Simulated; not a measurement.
# V3Si: is there a lower state than plain starts find?

Plain starts of V3Si have been run. Do the further runs listed below go lower? V3Si is taken in its deposited structure (space group Pm-3n), 8 atoms in the cell. Source: COD entry 1541176, which need not be the ambient phase.

Program: an electronic-structure code. Level of theory: DFT PBE, PAW, plane waves, scalar-relativistic. These are calculated values, not measurements.

**Experimental background.**

At room temperature V₃Si is cubic, with a = 4.7243 ± 0.0001 Å from Rietveld refinement of X-ray data on powdered, arc-melted and annealed material [1]. A single crystal studied by dilatometry shows a sharp spike in its thermal expansion at 18.9 K, marking the structural transition [4], below which the lattice is tetragonal. Not all samples transform [4].

The undoped polycrystal becomes superconducting at 16.88 K by magnetic susceptibility and at 16.21 K by resistivity [1]. This order is unusual, since the resistive transition normally lies at or above the magnetic one.

The sputtered films studied in [2] and [3] have lower critical temperatures. Annealed polycrystalline films reach up to 15.3 K, and those on oxide-coated silicon lie on average 1.9 K below those on sapphire; the improvement with annealing is ascribed to fewer defects [2]. A 200 nm film annealed at 650 °C on silicon, with VSi₂ at the interface, has its resistive midpoint at 10.62 K [3], which does not represent bulk V₃Si.

A 200 nm film on sapphire annealed at 900 °C has a room-temperature resistivity of 77.1 μΩ cm [3], which includes scattering by defects. The average linear expansion coefficient between 860 °C and room temperature, derived from the stress-free lattice parameter of films during cooling, is 9.2 × 10⁻⁶ K⁻¹ [3].

Sources

[1] "Superconductivity in the cobalt-doped V3Si A15 intermetallic compound" (2023, arXiv:2309.11055)
[2] "Influence of substrate-induced thermal stress on the superconducting properties of V3Si thin films" (2020, arXiv:2010.07312)
[3] "Superconducting V$_3$Si for quantum circuit applications" (2021, arXiv:2104.00694)
[4] "Electron-phonon coupling and superconductivity-induced distortion of the phonon lineshape in V$_3$Si" (2019, arXiv:1904.08611)

This is context; the session makes no direct comparison.

## Step 1: The starting structure

The structure is cubic, space group Pm-3n (No. 223). The conventional cell has a = 4.706 Å, b = 4.706 Å, c = 4.706 Å, α = 90.00°, β = 90.00°, γ = 90.00°. Si (site symmetry m-3) has 12 V at 2.63 Å as nearest neighbours. Around V (site symmetry -4m2) lie 2 V at 2.35 Å and 4 Si at 2.63 Å.

Structure file:

```xyz
8
Lattice="4.7060 0.0000 0.0000 0.0000 4.7060 0.0000 0.0000 0.0000 4.7060" Properties=species:S:1:pos:R:3 pbc="T T T"
Si    0.0000    0.0000    0.0000
Si    2.3530    2.3530    2.3530
V     1.1765    0.0000    2.3530
V     2.3530    3.5295    0.0000
V     3.5295    0.0000    2.3530
V     2.3530    1.1765    0.0000
V     0.0000    2.3530    3.5295
V     0.0000    2.3530    1.1765
```

In tables a label like V8 counts atoms in the order of input.yaml; a structure file may count by element.

Known so far: 11 plain starts ended in 1 state. The lowest came from “parallel moments, spin not held back in the first iterations, no switch to direct minimisation [V3 2.00, V4 2.00, V5 2.00, V6 2.00, V7 2.00, V8 2.00 μB]”: non-magnetic, no gap on the k-mesh, free energy -18750.0026 eV.

Runs to come: parallel moments, default search for lower states; opposed moments ++--+-, default search for lower states; the moments typed in its input, symmetry off, plain SCF; the moments typed in its input, standard search for lower states.

“Plain SCF” means no search for lower states. The default search lets the program follow hints of a lower state (another filling of open shells, a soft direction), where it sees any. The standard and full searches may also try other magnetic orders and fillings, and need not reach the lowest state. With a search on, the program may also reshape the start on open shells. 

Site moments are integrals over atomic spheres and don't add up to the total.

## Step 2: Parallel moments, default search for lower states

Input file input.yaml:

```yaml
crystal:
  lattice:
    - [4.706, 0.0, 0.0]
    - [0.0, 4.706, 0.0]
    - [0.0, 0.0, 4.706]
  atoms:
    - { symbol: Si, position: [0.0, 0.0, 0.0] }
    - { symbol: Si, position: [0.5, 0.5, 0.5] }
    - { symbol: V, position: [0.25, 0.0, 0.5], spin: 2.0 }
    - { symbol: V, position: [0.5, 0.75, 0.0], spin: 2.0 }
    - { symbol: V, position: [0.75, 0.0, 0.5], spin: 2.0 }
    - { symbol: V, position: [0.5, 0.25, 0.0], spin: 2.0 }
    - { symbol: V, position: [0.0, 0.5, 0.75], spin: 2.0 }
    - { symbol: V, position: [0.0, 0.5, 0.25], spin: 2.0 }
magnetization:
  spin_polarized: true
hamiltonian:
  xc: pbe
  pseudopotentials: { kind: paw }
basis:
  ecutwfc: 420
kpoints:
  mp_grid: { grid: [5, 5, 5] }
scf:
  occupations: { method: fermi_dirac, width: 0.1 }
output:
  forces: true
  stress: true
```

Standard output (excerpt; [...] marks lines left out):

```text
[...]
Pseudopotentials: kind: paw
Pseudopotential: Si, paw, valence charge 4, recommended cutoff 420 eV (normal), Si.paw
Pseudopotential: V, paw, valence charge 13, recommended cutoff 420 eV (normal), V.paw
Functional definition: PBE
[...]
Crystal: 8 atoms, lattice volume = 104.221 Å³
Basis set: ecut = 420 eV, 2007 PW (Γ), exchange–correlation on 64×64×64 points (8 copies of the dense FFT grid, shifted against one another)
Bands: 59, of which v1, the nominal top of the filled ones, is band 43 counted from 1 (42 counted from 0)
Symmetry: 48 space group operations
Space group: Pm-3n (ITA 223), of the structure as read, at distance tolerance 4.7e-5 Å
Magnetic group: BNS 223.104 (UNI 1606), of the structure as read, at distance tolerance 4.7e-5 Å
k-points: 10 of 125
[...]
Starting moments: Σ|m| = 12 μB on 6 of 8 sites
[...]
SCF iter   1: F=—  HF=-18753.314530 eV  |F-HF|=—  |Δ(HF+E_count)|=         —  Δρ=1.43e-1 (↑1.43e-1 ↓8.24e-2)  dr2=5.60e0  dr2_m=1.15e1  M=1.575 μB ∫|m|=2.115 μB  β_m=0.30  ethr=3.10e-3  ⟨swp⟩=5.5  Hψ=3827  notcnv=0
[...]
spin=Collinear: Kerker preconditioning applied to the charge; magnetization (m = ρ↑ − ρ↓) channel mixes plain (no charge-response kernel on spin).
[...]
SCF iter  11: F=-18750.002637 eV  HF=-18750.002637 eV  |F-HF|=1.82e-11  |Δ(HF+E_count)|=  4.44e-10  Δρ=9.68e-8 (↑9.68e-8 ↓7.99e-8)  dr2=2.36e-11  dr2_m=3.65e-12  M=0.000 μB ∫|m|=0.000 μB  ethr=1.00e-12  ⟨swp⟩=1.0  Hψ=2929  notcnv=0
[...]
WARN: the starting moments were not kept: the SCF closed with an absolute magnetisation of 5.5e-6 μB, where they sum to 12 μB in size (6 sites). That is at most 0.1 of that sum. Measured as dr2_m measures the in/out step, that magnetisation stands 1.7e-12 eV from none, at or under the [...]
SCF converged after 11 iterations
Magnetization: 0.0000 μB (43.0000 up, 43.0000 down)
Absolute magnetization: 0.0000 μB (∫|ρ↑−ρ↓|, with the PAW one-centre terms)
Spin contamination: 0.0000 ħ² per cell (⟨S²⟩ above its minimum at these occupations)
[...]
Free energy (F): -18750.002637 eV
[...]
E sigma→0 (E₀):  -18749.822411 eV
Entropy (-TS):   -0.360452 eV (-45.056 meV/atom)
Fermi energy:    15.763519 eV
[... 30 lines left out: energy terms, forces, stress ...]
```

Run time: 6.1 s. Hardware: 2 threads of an Arm CPU, shared host; peak memory 0.44 GiB.

The run ends in the same state as step 1 (non-magnetic); it took 11 iterations.

## Step 3: Opposed moments ++--+-, default search for lower states

Edit input.yaml of step 2 so:

```diff
@@ -10,6 +10,6 @@
     - { symbol: V, position: [0.5, 0.75, 0.0], spin: 2.0 }
-    - { symbol: V, position: [0.75, 0.0, 0.5], spin: 2.0 }
-    - { symbol: V, position: [0.5, 0.25, 0.0], spin: 2.0 }
+    - { symbol: V, position: [0.75, 0.0, 0.5], spin: -2.0 }
+    - { symbol: V, position: [0.5, 0.25, 0.0], spin: -2.0 }
     - { symbol: V, position: [0.0, 0.5, 0.75], spin: 2.0 }
-    - { symbol: V, position: [0.0, 0.5, 0.25], spin: 2.0 }
+    - { symbol: V, position: [0.0, 0.5, 0.25], spin: -2.0 }
 magnetization:
```

Standard output (excerpt; [...] marks lines left out):

```text
[... 12 lines as in an earlier run ...]
Symmetry: 6 space group operations
Space group: R32 (ITA 155), of the structure as read, at distance tolerance 4.7e-5 Å
Magnetic group: BNS 167.106 (UNI 1336), of the structure as read, at distance tolerance 4.7e-5 Å
k-points: 19 of 125 (time reversal used)
[... 6 lines as in an earlier run ...]
Starting moments: Σ|m| = 12 μB on 6 of 8 sites
Starting magnetic order: antiferromagnet; an inversion exchanges its spin sublattices: spin-degenerate at every k-point
[... 2 lines as in an earlier run ...]
SCF iter   1: F=—  HF=-18754.034424 eV  |F-HF|=—  |Δ(HF+E_count)|=         —  Δρ=1.18e-1 (↑1.18e-1 ↓1.18e-1)  dr2=6.06e0  dr2_m=1.17e1  M=-0.000 μB ∫|m|=1.807 μB  β_m=0.30  ethr=3.10e-3  ⟨swp⟩=5.8  Hψ=7542  notcnv=0  defer=4
[...]
[... 1 line as in an earlier run ...]
[...]
SCF iter  12: F=-18750.002636 eV  HF=-18750.002637 eV  |F-HF|=6.18e-8  |Δ(HF+E_count)|=   3.15e-9  Δρ=3.28e-6 (↑3.10e-6 ↓3.28e-6)  dr2=6.60e-8  dr2_m=8.81e-12  M=-0.000 μB ∫|m|=0.000 μB  ethr=1.26e-11  ⟨swp⟩=1.0  Hψ=5368  notcnv=0
[...]
WARN: the starting moments were not kept: the SCF closed with an absolute magnetisation of 1.8e-5 μB, where they sum to 12 μB in size (6 sites). That is at most 0.1 of that sum. Measured as dr2_m measures the in/out step, that magnetisation stands 4.2e-11 eV from none, at or under the [...]
SCF converged after 12 iterations
Magnetization: -0.0000 μB (43.0000 up, 43.0000 down)
Absolute magnetization: 0.0000 μB (∫|ρ↑−ρ↓|, with the PAW one-centre terms)
Spin contamination: 0.0000 ħ² per cell (⟨S²⟩ above its minimum at these occupations)
[...]
Free energy (F): -18750.002636 eV
[...]
E sigma→0 (E₀):  -18749.822411 eV
Entropy (-TS):   -0.360451 eV (-45.056 meV/atom)
Fermi energy:    15.763522 eV
[... 35 lines left out: energy terms, forces, stress, bands ...]
```

Wall time 57 s (2 threads of an Arm CPU, shared host); peak memory 0.54 GiB.

Nothing new: the 12 iterations lead to the state found in step 1 (non-magnetic).

## Step 4: The moments typed in its input, symmetry off, plain SCF

Edit input.yaml of step 3 so:

```diff
@@ -10,6 +10,7 @@
     - { symbol: V, position: [0.5, 0.75, 0.0], spin: 2.0 }
-    - { symbol: V, position: [0.75, 0.0, 0.5], spin: -2.0 }
-    - { symbol: V, position: [0.5, 0.25, 0.0], spin: -2.0 }
+    - { symbol: V, position: [0.75, 0.0, 0.5], spin: 2.0 }
+    - { symbol: V, position: [0.5, 0.25, 0.0], spin: 2.0 }
     - { symbol: V, position: [0.0, 0.5, 0.75], spin: 2.0 }
-    - { symbol: V, position: [0.0, 0.5, 0.25], spin: -2.0 }
+    - { symbol: V, position: [0.0, 0.5, 0.25], spin: 2.0 }
+  symmetry: { detect: false, time_reversal: true }
 magnetization:
@@ -25,2 +26,3 @@
   occupations: { method: fermi_dirac, width: 0.1 }
+  lower_state_search: "off"
 output:
```

Standard output (excerpt; [...] marks lines left out):

```text
[... 12 lines as in an earlier run ...]
Symmetry: 1 space group operations
k-points: 63 of 125 (time reversal used)
[... 6 lines as in an earlier run ...]
Starting moments: Σ|m| = 12 μB on 6 of 8 sites
[... 2 lines as in an earlier run ...]
SCF iter   1: F=—  HF=-18748.205044 eV  |F-HF|=—  |Δ(HF+E_count)|=         —  Δρ=1.28e-1 (↑1.28e-1 ↓7.78e-2)  dr2=3.93e0  dr2_m=9.61e0  M=4.475 μB ∫|m|=4.684 μB  β_m=0.30  ethr=3.10e-3  ⟨swp⟩=5.7  Hψ=24213  notcnv=0
[...]
[... 1 line as in an earlier run ...]
[...]
spin-set hold released at iteration 8 (site moments contracting): the magnetisation degrees of freedom join the quasi-Newton model from the next iteration; the mixer history was flushed
[...]
SCF iter  24: F=-18750.002637 eV  HF=-18750.002637 eV  |F-HF|=4.66e-10  |Δ(HF+E_count)|=  5.75e-10  Δρ=3.52e-7 (↑3.52e-7 ↓2.93e-7)  dr2=5.25e-10  dr2_m=2.86e-11  M=-0.000 μB ∫|m|=0.000 μB  ethr=1.00e-12  ⟨swp⟩=1.0  Hψ=17804  notcnv=0
WARN: the starting moments were not kept: the SCF closed with an absolute magnetisation of 5.5e-5 μB, where they sum to 12 μB in size (6 sites). That is at most 0.1 of that sum. Measured as dr2_m measures the in/out step, that magnetisation stands 2.2e-10 eV from none, at or under the [...]
SCF converged after 24 iterations
Magnetization: -0.0001 μB (43.0000 up, 43.0000 down)
Absolute magnetization: 0.0001 μB (∫|ρ↑−ρ↓|, with the PAW one-centre terms)
Spin contamination: 0.0000 ħ² per cell (⟨S²⟩ above its minimum at these occupations)
[...]
Free energy (F): -18750.002637 eV
[...]
E sigma→0 (E₀):  -18749.822411 eV
Entropy (-TS):   -0.360452 eV (-45.056 meV/atom)
Fermi energy:    15.763519 eV
[... 30 lines left out: energy terms, forces, stress ...]
```

Wall time 1.7 min (2 threads of an Arm CPU, shared host); peak memory 0.72 GiB.

Nothing new: the 24 iterations lead to the state found in step 1 (non-magnetic).

## Step 5: The moments typed in its input, standard search for lower states

Edit input.yaml of step 4 so:

```diff
@@ -14,3 +14,2 @@
     - { symbol: V, position: [0.0, 0.5, 0.25], spin: 2.0 }
-  symmetry: { detect: false, time_reversal: true }
 magnetization:
@@ -26,3 +25,3 @@
   occupations: { method: fermi_dirac, width: 0.1 }
-  lower_state_search: "off"
+  lower_state_search: standard
 output:
```

Standard output (excerpt; [...] marks lines left out):

```text
the run goes by scf.lower_state_search standard: where its kind and settings allow, a search for a lower-energy state can add stability tests and further SCF calculations, which can take several times, in some runs tens of times, as long as the SCF (see the manual's entry of the key); [...]
[... 22 lines as in an earlier run ...]
Starting moments: Σ|m| = 12 μB on 6 of 8 sites
[... 2 lines as in an earlier run ...]
SCF iter   1: F=—  HF=-18753.314530 eV  |F-HF|=—  |Δ(HF+E_count)|=         —  Δρ=1.43e-1 (↑1.43e-1 ↓8.24e-2)  dr2=5.60e0  dr2_m=1.15e1  M=1.575 μB ∫|m|=2.115 μB  β_m=0.30  ethr=3.10e-3  ⟨swp⟩=5.5  Hψ=3827  notcnv=0
[...]
[... 1 line as in an earlier run ...]
[...]
SCF iter  11: F=-18750.002637 eV  HF=-18750.002637 eV  |F-HF|=1.82e-11  |Δ(HF+E_count)|=  4.44e-10  Δρ=9.68e-8 (↑9.68e-8 ↓7.99e-8)  dr2=2.36e-11  dr2_m=3.65e-12  M=0.000 μB ∫|m|=0.000 μB  ethr=1.00e-12  ⟨swp⟩=1.0  Hψ=2929  notcnv=0
[...]
an SCF from antiferromagnetic starting moments (0.00, 0.00, 1.00, -1.00, -1.00, 1.00, -1.00, 1.00 Bohr magnetons, atom by atom) was not made: its moments, laid on the density of the state that the run had reached, fell there by over a half in the first pass, or by over a fifth in the [...]
[... 1 line as in an earlier run ...]
SCF converged after 11 iterations
Magnetization: 0.0000 μB (43.0000 up, 43.0000 down)
Absolute magnetization: 0.0000 μB (∫|ρ↑−ρ↓|, with the PAW one-centre terms)
Spin contamination: 0.0000 ħ² per cell (⟨S²⟩ above its minimum at these occupations)
[...]
Free energy (F): -18750.002637 eV
[...]
E sigma→0 (E₀):  -18749.822411 eV
Entropy (-TS):   -0.360452 eV (-45.056 meV/atom)
Fermi energy:    15.763519 eV
[... 30 lines left out: energy terms, forces, stress ...]
```

Wall time 9.8 s (2 threads of an Arm CPU, shared host); peak memory 0.46 GiB.

Nothing new: the 11 iterations lead to the state found in step 1 (non-magnetic).

## Step 6: All ends together

| step | iterations | state | moments of V3 V4 V5 V6 V7 V8 (μB) | total (μB) | gap (eV) | pressure (GPa) | above lowest (meV/atom) |
| --- | --- | --- | --- | --- | --- | --- | --- |
| 1 | 12 | 1 | 0.00 0.00 0.00 0.00 0.00 0.00 | 0.00 | none | -0.4 | 0.0 |
| 2 | 11 | 1 | 0.00 0.00 0.00 0.00 0.00 0.00 | 0.00 | none | -0.4 | 0.0 |
| 3 | 12 | 1 | 0.00 0.00 0.00 0.00 0.00 0.00 | 0.00 | none | -0.4 | 0.0 |
| 4 | 24 | 1 | 0.00 0.00 0.00 0.00 0.00 0.00 | 0.00 | none | -0.4 | 0.0 |
| 5 | 11 | 1 | 0.00 0.00 0.00 0.00 0.00 0.00 | 0.00 | none | -0.4 | 0.0 |

States are numbered from the lowest. Starts by step: 2 parallel moments, default search for lower states; 3 opposed moments ++--+-, default search for lower states; 4 the moments typed in its input, symmetry off, plain SCF; 5 the moments typed in its input, standard search for lower states. Step 1 is the best of the earlier plain starts.

The 4 runs of this session took 2.9 min in all, from 6.1 s to 1.7 min each.

Decimal logarithm of the largest residual (eV) by iteration, counted through all cycles of a run:

| iteration | step 2 | step 3 | step 4 | step 5 |
| --- | --- | --- | --- | --- |
| 1 | 1.1 | 1.1 | 1.0 | 1.1 |
| 2 | 0.8 | 0.8 | 0.7 | 0.8 |
| 3 | -0.6 | -0.5 | 0.5 | -0.6 |
| 4 | -1.9 | -1.9 | 0.3 | -1.9 |
| 5 | -2.3 | -2.1 | 0.1 | -2.3 |
| 7 | -4.1 | -3.8 | -0.3 | -4.1 |
| 9 | -6.8 | -6.4 | -0.7 | -6.8 |
| 11 | -10.6 | -8.0 | -1.5 | -10.6 |
| 14 | - | - | -2.6 | - |
| 16 | - | - | -5.0 | - |
| 18 | - | - | -6.3 | - |
| 20 | - | - | -6.5 | - |
| 22 | - | - | -8.1 | - |
| 24 | - | - | -9.3 | - |

## Step 7: Results

| quantity | value |
| --- | --- |
| distinct states | 1 from 5 converged runs, the best start of step 1 counted |
| lowest state | non-magnetic |
| total moment | 0.00 μB per cell |
| gap on the k-mesh | none |
| pressure | -0.4 GPa |
| largest force | 0.000 eV/Å |

No run goes below the best plain start. Distinct end states: 1, from 5 converged runs. A lower state than any found can't be excluded.
